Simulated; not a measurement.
## Pressure against volume: RbH

```cif
data_structure
_symmetry_space_group_name_H-M 'P 1'
_symmetry_Int_Tables_number 1
_cell_length_a 4.2688
_cell_length_b 4.2688
_cell_length_c 4.2688
_cell_angle_alpha 60.000
_cell_angle_beta 60.000
_cell_angle_gamma 60.000
_cell_volume 55.01
loop_
_atom_site_label
_atom_site_type_symbol
_atom_site_fract_x
_atom_site_fract_y
_atom_site_fract_z
_atom_site_occupancy
Rb1 Rb 0.00000 0.00000 0.00000 1
H1 H 0.50000 0.50000 0.50000 1
```

The runs use the primitive cell with vectors (0.000, 3.018, 3.018), (3.018, 0.000, 3.018), (3.018, 3.018, 0.000) Å, to which the k mesh refers.

The conventional cell has a = 6.037 Å, b = 6.037 Å, c = 6.037 Å, α = 90.00°, β = 90.00°, γ = 90.00°. Rb (atom 1) has 6 H at 3.02 Å as nearest neighbours. Around H (atom 2) lie 6 Rb at 3.02 Å.

The cell is COD entry 9008709, as deposited and not checked against the literature; nothing was relaxed.

Levels of theory: DFT, PBE, all-electron LAPW, scalar-relativistic; DFT, PBE, PAW with the program's default frozen-core files, scalar-relativistic.

For LAPW: a Γ-centred 9×9×9 k mesh, Fermi–Dirac smearing of 0.01 eV, basis error target 1 meV/atom, no spin polarisation. PAW takes a cutoff of 420 eV at this cell. The runs share mesh, smearing and spin set-up. Plane-wave (PAW) pressures include the program's estimate of the Pulay term.

The cell above is scaled evenly, with fractional coordinates and shape held.

```tsv
V/V(cell)	V (Å³/atom)	P, LAPW (GPa)	P, PAW (GPa)	gap on the k mesh, LAPW (eV)	free energy over the lowest listed, PAW (meV/atom)
0.9600	26.402	0.59	0.59	3.09	2.2
0.9800	26.953	0.32	0.32	3.09	0.7
1.0000	27.503	0.08	0.08	3.10	0.0
1.0200	28.053	-0.15	-0.14	3.10	0.1
1.0400	28.603	-0.35	-0.35	3.10	1.0
```

Task: What do Birch–Murnaghan fits to the pressures give?

Result: LAPW: V0 = 27.68 Å³/atom, B0 = 11 GPa, B0′ = 3.9; PAW: V0 = 27.69 Å³/atom, B0 = 11 GPa, B0′ = 3.8.

PAW's V0 lies 0.03 % from the all-electron value and its B0 -0.1 %. Symmetry fixes shape and coordinates here, so this is the relaxed modulus.

Time and hardware: 10 timed runs behind this (inputs of 2 atoms) needed 1.4 to 9.2 s of wall time each (median 1.8 s), on one thread of Intel Xeon Platinum 8488C (Sapphire Rapids). Launch command: `dft run input.yaml --threads 1 --pin off --max-ram 2048MiB --backend cpu --events-out ev --progress --plain --runs-dir out`. The hosts were shared, and the program was a development build.
